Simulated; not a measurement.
# Cr (Im-3m): equation of state

Aim: energy against volume of Cr in PBEsol, for its equilibrium volume and stiffness.

All numbers are computed with an electronic-structure code; they aren't measurements. Logs are shortened: lines on timing, memory, paths and dates and some standing lists are left out, and cuts for length are marked.

**1. The structure**

The structure is cubic, space group Im-3m (No. 229). Conventional cell: a = 2.969 Å, b = 2.969 Å, c = 2.969 Å, α = 90.00°, β = 90.00°, γ = 90.00°. Cr (site symmetry m-3m) is surrounded by 8 Cr at 2.57 Å.

**2. Single point, PBEsol, collinear spin, ferromagnetic start, 12.30 Å³/atom (volume scaled by 0.94)**

Contents of input.yaml:

```yaml
crystal:
  lattice:
    - [-1.4541462833, 1.4541462833, 1.4541462833]
    - [1.4541462833, -1.4541462833, 1.4541462833]
    - [1.4541462833, 1.4541462833, -1.4541462833]
  atoms:
    - { symbol: Cr, position: [0.0, 0.0, 0.0], spin: 3.0 }
hamiltonian:
  xc: pbesol
  pseudopotentials: { kind: paw }
magnetization:
  spin_polarized: true
kpoints:
  mp_grid: { grid: [12, 12, 12] }
scf:
  occupations: { method: fermi_dirac, width: 0.05 }
output:
  forces: true
  stress: true
  eigenvalues: true
  write_density: true
  write_potential: true
  elf: true
  volumetric_format: npy
```

Potentials or basis: built-in PAW.

The run is started by

```
dft run input.yaml --threads 2 --pin off --max-ram 5632MiB --backend cpu --events-out ev --progress --plain --runs-dir out
```

The program printed:

```text
Warning: RAYON_NUM_THREADS=2 ignored (pool sized by the plan → 2); use --threads N
Engine: dft, x86_64-unknown-linux-gnu
Pseudopotentials: kind: paw
Pseudopotential: Cr, paw, valence charge 14, recommended cutoff 420 eV (normal), Cr.paw
Functional definition: PBEsol
  exchange = pbesol_x
  correlation = pbesol_c
Crystal: 1 atoms, lattice volume = 12.299 Å³
Basis set: ecut = 420 eV, 225 PW (Γ), exchange–correlation on 36×36×36 points (8 copies of the dense FFT grid, shifted against one another)
Bands: 13, of which v1, the nominal top of the filled ones, is band 7 counted from 1 (6 counted from 0)
Symmetry: 48 space group operations
Space group: Im-3m (ITA 229), of the structure as read, at distance tolerance 2.3e-5 Å
Magnetic group: BNS 229.140 (UNI 1642), of the structure as read, at distance tolerance 2.3e-5 Å
k-points: 72 of 1728
Non-local potential: Cr, projectors of the file, l = 0: 3, l = 1: 2, l = 2: 3, l = 3: 1
PAW form: soft (Blöchl's): semilocal exchange-correlation on the pseudo side does not see the compensation charge
PAW frozen core: Cr, regenerated for the run's functional, and the local potential with it (the file was generated under x = pbe(κ = 0.804, μ = 0.2195149727645171), c = pbe(β = 0.06672455060314922))
PAW one-centre angular grid: Cr, 590 points (default); XC on 64 Gauss nodes
Initial density: superposition of atomic densities (chi_scale 0.1, normalization cell)
Starting moments: Σ|m| = 3 μB on 1 of 1 site
Initial wavefunctions: pseudopotential atomic-orbital guess
Functional: x = pbesol(κ = 0.804, μ = 0.12345679012345678), c = pbesol(β = 0.046)
SCF iter   1: F=—  HF=-3352.521275 eV  |F-HF|=—  |Δ(HF+E_count)|=         —  Δρ=3.44e-1 (↑3.44e-1 ↓1.43e-1)  dr2=6.31e0  dr2_m=6.09e0  M=0.134 μB ∫|m|=0.139 μB  β_m=0.30  ethr=3.10e-3  ⟨swp⟩=3.9  Hψ=8552  notcnv=0
Mixer restart at iter 1: flushing history
preconditioner: auto → none  [metal: Δε(μ)=0.015 eV  Ē_g=11.664 eV  σ=0.050 eV  W_gap=0.08  n_scr=0 (ndim 8)  ℏωp=25.9 eV  f_vac=0.000  D(μ)=0.62/eV (n_scr^D=0)]
SCF iter   2: F=—  HF=-3349.652338 eV  |F-HF|=—  |Δ(HF+E_count)|=    2.87e0  Δρ=1.76e-1 (↑1.76e-1 ↓1.48e-1)  dr2=2.66e-1  dr2_m=2.91e0  M=0.149 μB ∫|m|=0.149 μB  β_m=0.43  ethr=3.10e-3  ⟨swp⟩=2.0  Hψ=4761  notcnv=0  defer=139
SCF iter   3: F=—  HF=-3349.209752 eV  |F-HF|=—  |Δ(HF+E_count)|=   4.43e-1  Δρ=8.09e-2 (↑8.09e-2 ↓5.60e-2)  dr2=1.10e-1  dr2_m=5.16e-1  M=0.081 μB ∫|m|=0.082 μB  β_m=0.52  ethr=1.90e-3  ⟨swp⟩=2.0  Hψ=3140  notcnv=0  defer=112
SCF iter   4: F=—  HF=-3349.107868 eV  |F-HF|=—  |Δ(HF+E_count)|=   1.02e-1  Δρ=4.25e-3 (↑3.30e-3 ↓4.25e-3)  dr2=3.61e-3  dr2_m=7.51e-4  M=0.013 μB ∫|m|=0.014 μB  β_m=0.76  ethr=7.85e-4  ⟨swp⟩=2.1  Hψ=2876  notcnv=0  defer=110
SCF iter   5: F=—  HF=-3349.108982 eV  |F-HF|=—  |Δ(HF+E_count)|=   1.11e-3  Δρ=8.88e-4 (↑8.39e-4 ↓8.88e-4)  dr2=4.32e-6  dr2_m=8.09e-5  M=0.001 μB ∫|m|=0.003 μB  β_m=0.82  ethr=2.58e-5  ⟨swp⟩=2.0  Hψ=2777  notcnv=0  defer=101
SCF iter   6: F=—  HF=-3349.108977 eV  |F-HF|=—  |Δ(HF+E_count)|=   4.51e-6  Δρ=1.56e-4 (↑1.12e-4 ↓1.56e-4)  dr2=3.12e-7  dr2_m=1.98e-6  M=0.001 μB ∫|m|=0.001 μB  β_m=0.91  ethr=3.08e-8  ⟨swp⟩=2.0  Hψ=2905  notcnv=0  defer=101
SCF iter   7: F=—  HF=-3349.108980 eV  |F-HF|=—  |Δ(HF+E_count)|=   3.11e-6  Δρ=9.27e-6 (↑9.08e-6 ↓9.27e-6)  dr2=1.72e-9  dr2_m=8.01e-9  M=0.000 μB ∫|m|=0.000 μB  β_m=0.90  ethr=2.23e-9  ⟨swp⟩=2.0  Hψ=2898  notcnv=0  defer=101
SCF iter   8: F=—  HF=-3349.108980 eV  |F-HF|=—  |Δ(HF+E_count)|=   6.31e-9  Δρ=1.83e-6 (↑1.83e-6 ↓1.68e-6)  dr2=6.14e-11  dr2_m=3.13e-10  M=0.000 μB ∫|m|=0.000 μB  β_m=0.95  ethr=1.23e-11  ⟨swp⟩=2.4  Hψ=2610  notcnv=0  defer=101
SCF iter   9: F=—  HF=-3349.108980 eV  |F-HF|=—  |Δ(HF+E_count)|=  4.00e-10  Δρ=1.50e-7 (↑1.50e-7 ↓6.32e-8)  dr2=4.68e-13  dr2_m=1.23e-12  M=0.000 μB ∫|m|=0.000 μB  β_m=0.97  ethr=1.00e-12  ⟨swp⟩=2.4  Hψ=2618  notcnv=0  defer=101
SCF iter  10: F=-3349.108980 eV  HF=-3349.108980 eV  |F-HF|=0.00e0  |Δ(HF+E_count)|=  9.09e-13  Δρ=2.31e-8 (↑1.31e-8 ↓2.31e-8)  dr2=8.71e-14  dr2_m=3.26e-15  M=-0.000 μB ∫|m|=0.000 μB  ethr=1.00e-12  ⟨swp⟩=5.5  Hψ=7142  notcnv=0
SCF 1 converged in 10 iterations: F = -3349.108980 eV  dr2 = 8.71e-14
WARN: the starting moments were not kept: the SCF closed with an absolute magnetisation of 3.4e-8 μB, where they sum to 3 μB in size (1 site). That is at most 0.1 of that sum. Measured as dr2_m measures the in/out step, that magnetisation stands 7.3e-16 eV from none, at or under the dr2_threshold of 1.0e-7 eV: it is no larger than a step whose dr2_m would equal this threshold. The system may hold no moment; this SCF shows only that its start led to no more than that. To try another start: raise the starting moments (crystal.atoms[].spin, magnetization.per_species, magnetization.initial_magnetization, or on a non-collinear deck that types none of these the spinor_matrix: blocks that start its atoms; where the total moment is fixed, keep their sum and leave initial_magnetization as it is; typed ones take the place of any that the run laid by itself, positive ones on a crystal's lanthanoids without a Hubbard term where scf.initial_density.shell_occupations: [] is typed) or, if the notice of its spin-set hold's release reads "site moments contracting" or "site moments show no strong build", lengthen the hold (scf.mixing.spin_hold: { on: { confirm: 4 } }). Each may lead to a state that holds a moment. A second SCF, from the converged charge density, with the starting moments and any scf.initial_density.shell_occupations laid on it anew, would have followed, and was not run: the deck does not ask for one (magnetization.retry_lost_moments is false, the default). To let it run, set magnetization.retry_lost_moments: true and run the deck again, where that key's refused combinations let it; where memory then withholds it, that run's warning says so.
SCF converged after 10 iterations
Magnetization: -0.0000 μB (7.0000 up, 7.0000 down)
Absolute magnetization: 0.0000 μB (∫|ρ↑−ρ↓|, with the PAW one-centre terms)
Spin contamination: 0.0000 ħ² per cell (⟨S²⟩ above its minimum at these occupations)
Per-site moments (μB) at R_I (Å): [(-1.896110754467809e-8, 1.0389452882791317)]
Free energy (F): -3349.108980 eV
Harris-Foulkes:  -3349.108980 eV  (|F-HF|=0.00e0)
Internal energy: -3349.103544 eV  (E = F + TS)
E sigma→0 (E₀):  -3349.106262 eV
Entropy (-TS):   -0.005436 eV (-5.436 meV/atom)
Fermi energy:    17.888708 eV
--- Per-component energies (eV) ---
  E_band       = -163.545299
  E_kinetic    = 341.648183
  E_local      = -1229.629841  (includes V_loc(G=0)·N_el)
  E_nonlocal   = 79.414651
  E_hartree    = 530.144609
  E_xc         = -138.567826
  E_vxc        = -177.516539  (∫ρ·V_xc dr)
  E_paw        = -1166.440358  (= ΣΔE_a)
  E_vpaw       = -237.751302  (= ΣTr[D̂ρ^β])
  E_aug_tail   = 0.000319  (compensation charges beyond the density's cutoff)
  E_ewald      = -1765.833281
  E_core_change = 0.160000  (= ΣΔE_core)
  E_smearing   = -0.005436  (= −TS)
  E_closure    = -0.000000  (closes the sum)
  Σ components = -3349.108980   (vs F -3349.108980, Δ=0.00e0)
--- Forces (eV/Å), atoms counted from 1 ---
  atom   1  Cr    -0.00000000     0.00000000     0.00000000
  max |Σ_I F_I| component: 3.00e-32 eV/Å
--- Stress (GPa, compression-positive) ---
      -22.738337      -0.000000       0.000000
       -0.000000     -22.738337      -0.000000
       -0.000000       0.000000     -22.738337
  P = ⅓ Tr σ = -22.7383 GPa (-227.383 kbar)
--- Band table (eV; the first three rows and the last of 144) ---
  k-point 0 ↑: bands = ["-53.6913", "-24.6757", "-24.6757", "-24.6757", "10.2335", "17.1035", "17.1035", "17.1035", "18.9777", "18.9777", "39.6909", "39.6909", "39.6909"]
  k-point 1 ↑: bands = ["-53.6804", "-24.7288", "-24.6923", "-24.6759", "10.5205", "16.9964", "17.0827", "17.2944", "18.8646", "18.9860", "38.8616", "39.5397", "39.8343"]
  k-point 2 ↑: bands = ["-53.6505", "-24.8724", "-24.7375", "-24.6767", "11.3290", "16.7133", "16.9636", "17.8385", "18.6844", "19.0170", "36.7496", "38.7270", "40.1850"]
  k-point 71 ↓: bands = ["-53.4110", "-25.2058", "-25.2058", "-25.2058", "13.9362", "13.9362", "20.2185", "20.2185", "20.2185", "27.8995", "27.8995", "27.8995", "34.3226"]
```

v_z.tsv:

```text
# z_ang	v_es[eV]	v_tot_up[eV]	v_tot_dn[eV]
# format = dft-planar-average/11
# xc	pbesol
# density_cutoff_ev	1680
# datasets	Cr=:simpson_from_first_knot:soft:shift=-673940
# lattice	-1.454146283	1.454146283	1.454146283
# lattice	1.454146283	-1.454146283	1.454146283
# lattice	1.454146283	1.454146283	-1.454146283
# sites	1
# site	24	0.000000000	0.000000000	0.000000000
0.000000	1.889745e0	-1.349057e1	-1.349057e1
0.139925	2.183107e0	-1.303799e1	-1.303799e1
0.279851	3.073425e0	-1.169920e1	-1.169920e1
0.419776	4.578482e0	-9.528716e0	-9.528716e0
0.559701	6.668509e0	-6.656799e0	-6.656799e0
0.699626	9.198063e0	-3.339949e0	-3.339949e0
[... 10 lines left out ...]
2.238805	3.073425e0	-1.169920e1	-1.169920e1
2.378730	2.183107e0	-1.303799e1	-1.303799e1
```

It took 1.4 s on 2 threads of Intel Xeon Platinum 8488C (Sapphire Rapids), shared host; peak memory 0.32 GiB.

What came out:

```
Free energy            : -3349.1090 eV
Pressure               : -22.7 GPa
Band gap on the k mesh : none (metal or under the smearing width)
Net moment             : 0.00 μB per cell
Absolute moment        : 0.00 μB per cell
```

Caveat: the starting moments collapsed, and a magnetic state may lie lower; the PAW data sets come from PBE, with cores solved anew for the run's functional, which leaves a small shift of forces and pressure; the starting moments weren't kept.

**3. Single point, PBEsol, collinear spin, ferromagnetic start, 12.56 Å³/atom (volume scaled by 0.96)**

Contents of input.yaml:

```yaml
crystal:
  lattice:
    - [-1.4643870875, 1.4643870875, 1.4643870875]
    - [1.4643870875, -1.4643870875, 1.4643870875]
    - [1.4643870875, 1.4643870875, -1.4643870875]
  atoms:
    - { symbol: Cr, position: [0.0, 0.0, 0.0], spin: 3.0 }
hamiltonian:
  xc: pbesol
  pseudopotentials: { kind: paw }
magnetization:
  spin_polarized: true
kpoints:
  mp_grid: { grid: [12, 12, 12] }
scf:
  occupations: { method: fermi_dirac, width: 0.05 }
output:
  forces: true
  stress: true
  eigenvalues: true
```

Potentials or basis: built-in PAW.

The run is started by

```
dft run input.yaml --threads 2 --pin off --max-ram 5632MiB --backend cpu --events-out ev --progress --plain --runs-dir out
```

It took 1.2 s on 2 threads of Intel Xeon Platinum 8488C (Sapphire Rapids), shared host; peak memory 0.34 GiB.

It converged, with:

- Free energy: -3349.0689 eV
- Pressure: -26.3 GPa
- Band gap on the k mesh: none (metal or under the smearing width)
- Net moment: 0.00 μB per cell
- Absolute moment: 0.00 μB per cell

Caveat: the starting moments collapsed, and a magnetic state may lie lower; the PAW data sets come from PBE, with cores solved anew for the run's functional, which leaves a small shift of forces and pressure; the starting moments weren't kept.

**4. Single point, PBEsol, collinear spin, ferromagnetic start, 12.82 Å³/atom (volume scaled by 0.98)**

input.yaml: that of step 3 with these lines changed.

```diff
@@ -2,5 +2,5 @@
   lattice:
-    - [-1.4643870875, 1.4643870875, 1.4643870875]
-    - [1.4643870875, -1.4643870875, 1.4643870875]
-    - [1.4643870875, 1.4643870875, -1.4643870875]
+    - [-1.4744866279, 1.4744866279, 1.4744866279]
+    - [1.4744866279, -1.4744866279, 1.4744866279]
+    - [1.4744866279, 1.4744866279, -1.4744866279]
   atoms:
```

The run is started by

```
dft run input.yaml --threads 2 --pin off --max-ram 5632MiB --backend cpu --events-out ev --progress --plain --runs-dir out
```

It took 1.2 s on 2 threads of Intel Xeon Platinum 8488C (Sapphire Rapids), shared host; peak memory 0.34 GiB.

Results (log left out):

| Quantity | Value |
| --- | --- |
| Free energy | -3349.0233 eV |
| Pressure | -29.4 GPa |
| Band gap on the k mesh | none (metal or under the smearing width) |
| Net moment | 0.00 μB per cell |
| Absolute moment | 0.00 μB per cell |

Caveat: the starting moments collapsed, and a magnetic state may lie lower; the PAW data sets come from PBE, with cores solved anew for the run's functional, which leaves a small shift of forces and pressure; the starting moments weren't kept.

**5. Single point, PBEsol, collinear spin, ferromagnetic start, 13.08 Å³/atom**

input.yaml: that of step 4 with these lines changed.

```diff
@@ -2,5 +2,5 @@
   lattice:
-    - [-1.4744866279, 1.4744866279, 1.4744866279]
-    - [1.4744866279, -1.4744866279, 1.4744866279]
-    - [1.4744866279, 1.4744866279, -1.4744866279]
+    - [-1.4844496776, 1.4844496776, 1.4844496776]
+    - [1.4844496776, -1.4844496776, 1.4844496776]
+    - [1.4844496776, 1.4844496776, -1.4844496776]
   atoms:
```

The run is started by

```
dft run input.yaml --threads 2 --pin off --max-ram 5632MiB --backend cpu --events-out ev --progress --plain --runs-dir out
```

Wall time 1.2 s (2 threads of Intel Xeon Platinum 8488C (Sapphire Rapids), shared host); peak memory 0.34 GiB.

It converged, with:

| Quantity | Value |
| --- | --- |
| Free energy | -3348.9729 eV |
| Pressure | -32.2 GPa |
| Band gap on the k mesh | none (metal or under the smearing width) |
| Net moment | 0.00 μB per cell |
| Absolute moment | 0.00 μB per cell |

Caveat: the starting moments collapsed, and a magnetic state may lie lower; the PAW data sets come from PBE, with cores solved anew for the run's functional, which leaves a small shift of forces and pressure; the starting moments weren't kept.

**6. Single point, PBEsol, collinear spin, ferromagnetic start, 13.35 Å³/atom (volume scaled by 1.02)**

input.yaml: that of step 5 with these lines changed.

```diff
@@ -2,5 +2,5 @@
   lattice:
-    - [-1.4844496776, 1.4844496776, 1.4844496776]
-    - [1.4844496776, -1.4844496776, 1.4844496776]
-    - [1.4844496776, 1.4844496776, -1.4844496776]
+    - [-1.4942807567, 1.4942807567, 1.4942807567]
+    - [1.4942807567, -1.4942807567, 1.4942807567]
+    - [1.4942807567, 1.4942807567, -1.4942807567]
   atoms:
```

Potentials or basis: built-in PAW.

The run is started by

```
dft run input.yaml --threads 2 --pin off --max-ram 5632MiB --backend cpu --events-out ev --progress --plain --runs-dir out
```

It took 1.2 s on 2 threads of Intel Xeon Platinum 8488C (Sapphire Rapids), shared host; peak memory 0.35 GiB.

It converged, with:

| Quantity | Value |
| --- | --- |
| Free energy | -3348.9182 eV |
| Pressure | -34.6 GPa |
| Band gap on the k mesh | none (metal or under the smearing width) |
| Net moment | 0.00 μB per cell |
| Absolute moment | 0.00 μB per cell |

Caveat: the starting moments collapsed, and a magnetic state may lie lower; the PAW data sets come from PBE, with cores solved anew for the run's functional, which leaves a small shift of forces and pressure; the starting moments weren't kept.

**7. Single point, PBEsol, collinear spin, ferromagnetic start, 13.61 Å³/atom (volume scaled by 1.04)**

input.yaml: that of step 6 with these lines changed.

```diff
@@ -2,5 +2,5 @@
   lattice:
-    - [-1.4942807567, 1.4942807567, 1.4942807567]
-    - [1.4942807567, -1.4942807567, 1.4942807567]
-    - [1.4942807567, 1.4942807567, -1.4942807567]
+    - [-1.5039841504, 1.5039841504, 1.5039841504]
+    - [1.5039841504, -1.5039841504, 1.5039841504]
+    - [1.5039841504, 1.5039841504, -1.5039841504]
   atoms:
```

The run is started by

```
dft run input.yaml --threads 2 --pin off --max-ram 5632MiB --backend cpu --events-out ev --progress --plain --runs-dir out
```

Run time: 1.2 s. Hardware: 2 threads of Intel Xeon Platinum 8488C (Sapphire Rapids), shared host; peak memory 0.34 GiB.

The run converged. Its results:

```yaml
Free_energy: -3348.8599 eV
Pressure: -36.8 GPa
Band_gap_on_the_k_mesh: none (metal or under the smearing width)
Net_moment: 0.00 μB per cell
Absolute_moment: 0.00 μB per cell
```

Caveat: the starting moments collapsed, and a magnetic state may lie lower; the PAW data sets come from PBE, with cores solved anew for the run's functional, which leaves a small shift of forces and pressure; the starting moments weren't kept.

**8. Single point, PBEsol, collinear spin, ferromagnetic start, 13.87 Å³/atom (volume scaled by 1.06)**

Contents of input.yaml:

```yaml
crystal:
  lattice:
    - [-1.5135639255, 1.5135639255, 1.5135639255]
    - [1.5135639255, -1.5135639255, 1.5135639255]
    - [1.5135639255, 1.5135639255, -1.5135639255]
  atoms:
    - { symbol: Cr, position: [0.0, 0.0, 0.0], spin: 3.0 }
hamiltonian:
  xc: pbesol
  pseudopotentials: { kind: paw }
magnetization:
  spin_polarized: true
kpoints:
  mp_grid: { grid: [12, 12, 12] }
scf:
  occupations: { method: fermi_dirac, width: 0.05 }
output:
  forces: true
  stress: true
  eigenvalues: true
  write_density: true
  write_potential: true
  elf: true
  volumetric_format: npy
```

Potentials or basis: built-in PAW.

The run is started by

```
dft run input.yaml --threads 2 --pin off --max-ram 5632MiB --backend cpu --events-out ev --progress --plain --runs-dir out
```

The program printed:

```text
Warning: RAYON_NUM_THREADS=2 ignored (pool sized by the plan → 2); use --threads N
[... 6 set-up lines as earlier in the session ...]
Crystal: 1 atoms, lattice volume = 13.870 Å³
Basis set: ecut = 420 eV, 249 PW (Γ), exchange–correlation on 36×36×36 points (8 copies of the dense FFT grid, shifted against one another)
Bands: 13, of which v1, the nominal top of the filled ones, is band 7 counted from 1 (6 counted from 0)
[... 1 set-up line as earlier in the session ...]
Space group: Im-3m (ITA 229), of the structure as read, at distance tolerance 2.4e-5 Å
Magnetic group: BNS 229.140 (UNI 1642), of the structure as read, at distance tolerance 2.4e-5 Å
k-points: 72 of 1728
[... 2 set-up lines as earlier in the session ...]
[... 40 lines left out ...]
  E_paw        = -1165.876545  (= ΣΔE_a)
  E_vpaw       = -236.751469  (= ΣTr[D̂ρ^β])
  E_aug_tail   = 0.000332  (compensation charges beyond the density's cutoff)
  E_ewald      = -1696.512357
  E_core_change = 0.160000  (= ΣΔE_core)
  E_smearing   = -0.007001  (= −TS)
  E_closure    = 0.000000  (closes the sum)
  Σ components = -3348.798285   (vs F -3348.798285, Δ=0.00e0)
--- Forces (eV/Å), atoms counted from 1 ---
  atom   1  Cr    -0.00000000    -0.00000000     0.00000000
  max |Σ_I F_I| component: 1.64e-32 eV/Å
--- Stress (GPa, compression-positive) ---
      -38.612168       0.000000       0.000000
       -0.000000     -38.612168       0.000000
       -0.000000       0.000000     -38.612168
  P = ⅓ Tr σ = -38.6122 GPa (-386.122 kbar)
--- Band table (eV; the first three rows and the last of 144) ---
  k-point 0 ↑: bands = ["-56.1118", "-27.2381", "-27.2381", "-27.2381", "8.2803", "14.7995", "14.7995", "14.7995", "16.3946", "16.3946", "36.3238", "36.3238", "36.3238"]
  k-point 1 ↑: bands = ["-56.1051", "-27.2736", "-27.2496", "-27.2382", "8.5396", "14.7105", "14.7828", "14.9609", "16.3026", "16.4011", "35.3659", "36.1272", "36.3841"]
  k-point 2 ↑: bands = ["-56.0868", "-27.3699", "-27.2807", "-27.2384", "9.2782", "14.4744", "14.6847", "15.4210", "16.1522", "16.4264", "33.0465", "35.2167", "36.5265"]
  k-point 71 ↓: bands = ["-55.9388", "-27.6023", "-27.6023", "-27.6023", "12.1435", "12.1435", "17.4261", "17.4261", "17.4261", "24.5277", "24.5277", "24.5277", "30.4797"]
```

Run time: 1.6 s. Hardware: 2 threads of Intel Xeon Platinum 8488C (Sapphire Rapids), shared host; peak memory 0.36 GiB.

Results:

```yaml
Free_energy: -3348.7983 eV
Pressure: -38.6 GPa
Band_gap_on_the_k_mesh: none (metal or under the smearing width)
Net_moment: 0.00 μB per cell
Absolute_moment: 0.00 μB per cell
```

Caveat: the starting moments collapsed, and a magnetic state may lie lower; the PAW data sets come from PBE, with cores solved anew for the run's functional, which leaves a small shift of forces and pressure; the starting moments weren't kept.

**9. Equation of state, PBEsol, collinear spin, ferromagnetic start**

Potentials or basis: built-in PAW.

This step only gathers the single runs of the series.

What came out:

* Equilibrium volume: 11.14 Å³/atom (rough: see the caveat)
* Bulk modulus: 285 GPa (rough)

Energy against volume, from the lowest point:
```tsv
volume (Å³/atom)	energy (meV/atom)
12.299	0.00
12.561	40.12
12.823	85.71
13.084	136.11
13.346	190.76
13.608	249.11
13.870	310.70
```

Caveat: the minimum lies near or beyond the end of the volumes run.
